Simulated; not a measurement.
**ZrCl: levels along high-symmetry lines**

```
Zr Cl
1.0
     1.70500    0.98438    8.88667
    -1.70500    0.98438    8.88667
     0.00000   -1.96876    8.88667
Zr Cl
2 2
Direct
  0.12760 0.12760 0.12760
  0.87240 0.87240 0.87240
  0.37080 0.37080 0.37080
  0.62920 0.62920 0.62920
```

Atom numbers follow the list: Zr1, Zr2, Cl3, Cl4.

The cell comes from COD entry 1530903, which wasn't checked; take it as a given geometry.

Level of theory: DFT, PBE, all-electron LAPW, scalar-relativistic.

Sampling and basis: a Γ-centred 9×9×9 k mesh, Fermi–Dirac smearing of 0.02 eV, basis error target 0.5 meV/atom, no spin polarisation.

Points in fractions of the reciprocal vectors of this cell: Γ (0, 0, 0), T (0.5, 0.5, 0.5), H2 (0.825, 0.175, 0.5), H0 (0.5, -0.175, 0.175), L (0.5, 0, 0), S0 (0.337, -0.337, 0), S2 (0.663, 0, 0.337), F (0.5, 0, 0.5). The path joins them by straight lines in the order Γ–T–H2–H0–L–Γ–S0–S2–F; legs that retrace an earlier one aren't tabulated. Energies are in eV from the Fermi level.

Question: Is there a gap?

Answer: None at this level of theory (metallic, semimetallic, or a small gap that the functional closes).

Question: List the levels between -14 and 4 eV at the symmetry points.

Answer: 
Γ: -5.63, -3.40, -3.03, -1.91 (×2), -1.68, -1.03 (×2), 0.15 (×2), 0.24 (×2), 2.26, 2.87 (×2)
T: -5.11, -4.60, -2.56, -1.87 (×2), -1.29, -1.14 (×2), 0.12 (×2), 0.38 (×2), 2.30, 2.87 (×2), 3.81
H2: -4.62, -4.60, -4.46, -2.78, -2.33, -2.28, -1.91, -0.94, -0.80, 0.82, 0.92, 1.29, 2.07, 3.59, 3.63
H0: -4.62, -4.60, -4.46, -2.78, -2.33, -2.28, -1.91, -0.94, -0.80, 0.82, 0.92, 1.29, 2.07, 3.59, 3.63
L: -5.24, -4.78, -3.05, -2.97, -2.80, -2.55, -1.45, -0.89, -0.85, 0.60, 1.49, 2.12, 2.64, 3.68, 3.70
S0: -4.62, -4.58, -4.48, -2.78, -2.34, -2.26, -1.91, -0.94, -0.80, 0.73, 0.98, 1.28, 2.09, 3.57, 3.64
S2: -4.62, -4.58, -4.48, -2.78, -2.34, -2.26, -1.91, -0.94, -0.80, 0.73, 0.98, 1.28, 2.09, 3.57, 3.64
F: -5.28, -4.88, -2.91, -2.84, -2.84, -2.06, -1.51, -1.31, -1.13, 0.40, 1.51, 2.49, 2.75, 3.70, 3.80

Timing: the run behind this (4 atoms in its input) took 1.8 min (wall time) on one thread (processor not recorded). The command was `dft run input.yaml --threads 1 --pin off --max-ram 3072MiB --backend cpu --events-out ev --progress --plain --runs-dir out`. The program was a development build.
